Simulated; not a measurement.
A series in volume scale on LaMg3

Periodic Kohn-Sham DFT of a crystal at fixed atoms, scaled to volume_scale times the given cell; pressure positive in compression, energy less spherical unpolarised free atoms, largest_vzz the field gradient of largest size among the nuclei. The results are calculated, by an electronic-structure code.

The cell before it is scaled or strained (space group Fm-3m, No. 225):
```
CELL_PARAMETERS angstrom
0.00000 3.74650 3.74650
3.74650 0.00000 3.74650
3.74650 3.74650 0.00000
ATOMIC_POSITIONS crystal
La 0.00000 0.00000 0.00000
Mg 0.50000 0.50000 0.50000
Mg 0.25000 0.25000 0.25000
Mg 0.75000 0.75000 0.75000
```

Settings of every row: method all-electron LAPW; functional LDA; relativity scalar; k mesh 9x9x9; filling fermi-dirac; smearing width 0.03 eV; basis error target 0.5 meV/atom; nucleus gaussian.

Atom start moment: 0 on all atoms.

Limits: no spin-orbit coupling on heavy atoms.

```
row  volume scale  V (Å³/atom)  pressure (GPa)  energy less free atoms (eV/atom)
  1          0.94       24.716          -0.091                           -2.8346
  2          0.98       25.768           -1.68                           -2.8286
  3             1       26.293               ?                                 ?
  4          1.01       26.556          -2.682                           -2.8178
  5          1.04       27.345          -3.544                           -2.8024
```

Question: what pressure and energy less free atoms should row 3 give?

Worked fit of pressure. Take u = (V_r/V)^(2/3) − 1 with V_r = 26.162 Å³ an atom, which is twice the finite (Eulerian) strain; such expansions in the strain, on which the Birch-Murnaghan equation of state is built, carry the rest volume and the bulk modulus. The shown rows have u = 0.03863, 0.01017, -0.00992, -0.02905. Least squares give pressure = −2.1996 + 49.844 × u + 122.73 × u² GPa; a straight line predicts inner rows, each left out in turn, worse (root mean square 0.089 against 2.4e-05 GPa). All shown rows lie on it to the printed digit. The withheld row has u = -0.00332, so the fit gives −2.1996 + 49.844 × (-0.00332) + 122.73 × (-0.00332)² = -2.364 GPa.

The calculation gave -2.364 GPa. The fit meets it to the printed digit.

Worked fit of energy less free atoms. Take u = (V_r/V)^(2/3) − 1 with V_r = 26.162 Å³ an atom, which is twice the finite (Eulerian) strain; such expansions in the strain, on which the Birch-Murnaghan equation of state is built, carry the rest volume and the bulk modulus. The shown rows have u = 0.03863, 0.01017, -0.00992, -0.02905. Least squares give energy less free atoms = −2.82381 − 0.5405 × u + 6.765 × u² eV/atom; a straight line predicts inner rows, each left out in turn, worse (root mean square 0.0049 against 2.7e-05 eV/atom). All shown rows lie on it to the printed digit. The withheld row has u = -0.00332, so the fit gives −2.82381 − 0.5405 × (-0.00332) + 6.765 × (-0.00332)² = -2.8219 eV/atom.

The calculation gave -2.8219 eV/atom. The fit meets it to the printed digit.

Timing: 5 timed runs behind this (inputs of 4 atoms) took 27 to 54 s of wall time each (median 27 s), on one thread of Arm Neoverse V1. Launch command: `dft run input.yaml --threads 1 --pin off --max-ram 4096MiB --backend cpu --events-out ev --progress --plain --runs-dir out`. The hosts were shared, and the program was a development build.
